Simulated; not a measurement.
**TaS2: band structure with r2SCAN**

Crystal: TaS2.

```xyz
6
Lattice="3.3385 0.0000 0.0000 -1.6693 2.8912 0.0000 0.0000 0.0000 12.5511" Properties=species:S:1:pos:R:3 pbc="T T T"
Ta    0.0000    0.0000    9.4133
Ta    0.0000    0.0000    3.1378
S     0.0000    1.9275    4.6874
S     1.6693    0.9637   10.9630
S     1.6693    0.9637    7.8637
S     0.0000    1.9275    1.5881
```

The cell is a database's computed one.

| Quantity | Value |
| --- | --- |
| Program | unnamed code |
| Task | band structure |
| Functional | r2SCAN |
| Potentials or basis | built-in PAW |
| Cutoff | 500 eV (not typed: the program's choice for these potentials) |
| k mesh | 9 × 9 × 3 |
| Occupations | fermi-dirac, width 0.05 eV |
| Spin | spin-orbit coupling, no magnetisation |
| Path | [["G", "M", "K", "G", "A", "L", "H", "A"], ["L", "M"], ["K", "H"]] |
| Points for each segment of the path | 14 |

```
Pressure               : -0.2 GPa
Largest force          : 0.024 eV/Å
Band gap on the k mesh : none (metal or under the smearing width)
```

Forces on the atoms (eV/Å):
```
Ta   0.000  0.000  0.000
Ta   0.000  0.000  0.000
S    0.000  0.000 -0.024
S    0.000  0.000 -0.024
S    0.000  0.000  0.024
S    0.000  0.000  0.024
```

Stress tensor (GPa, compression positive):
```
-0.33  0.00  0.00
 0.00 -0.33  0.00
 0.00  0.00  0.10
```

Levels at the corners of the path, in eV from the Fermi level:
| point | band 45 | band 46 | band 47 | band 48 | band 49 | band 50 | band 51 | band 52 |
| --- | --- | --- | --- | --- | --- | --- | --- | --- |
| Γ | -1.53 | -1.53 | -0.66 | -0.66 | 0.78 | 0.78 | 1.70 | 1.70 |
| M | -1.56 | -1.56 | -1.25 | -1.25 | -0.43 | -0.43 | -0.17 | -0.17 |
| K | -2.05 | -2.05 | -2.00 | -2.00 | 0.47 | 0.47 | 0.83 | 0.83 |
| Γ | -1.53 | -1.53 | -0.66 | -0.66 | 0.78 | 0.78 | 1.70 | 1.70 |
| A | -1.55 | -1.55 | -1.55 | -1.55 | 1.39 | 1.39 | 1.39 | 1.39 |
| L | -1.57 | -1.57 | -1.57 | -1.57 | -0.26 | -0.26 | -0.26 | -0.26 |
| H | -2.03 | -2.03 | -1.98 | -1.98 | 0.48 | 0.48 | 0.85 | 0.85 |
| A | -1.55 | -1.55 | -1.55 | -1.55 | 1.39 | 1.39 | 1.39 | 1.39 |
| L | -1.57 | -1.57 | -1.57 | -1.57 | -0.26 | -0.26 | -0.26 | -0.26 |
| M | -1.56 | -1.56 | -1.25 | -1.25 | -0.43 | -0.43 | -0.17 | -0.17 |
| K | -2.05 | -2.05 | -2.00 | -2.00 | 0.47 | 0.47 | 0.83 | 0.83 |
| H | -2.03 | -2.03 | -1.98 | -1.98 | 0.48 | 0.48 | 0.85 | 0.85 |

Wall time 3 min on 2 threads of Arm Neoverse V2 (shared host), peak memory 1.6 GiB.

Caveat: the PAW data sets come from PBE, with cores solved anew for the run's functional, which leaves a small shift of forces and pressure.
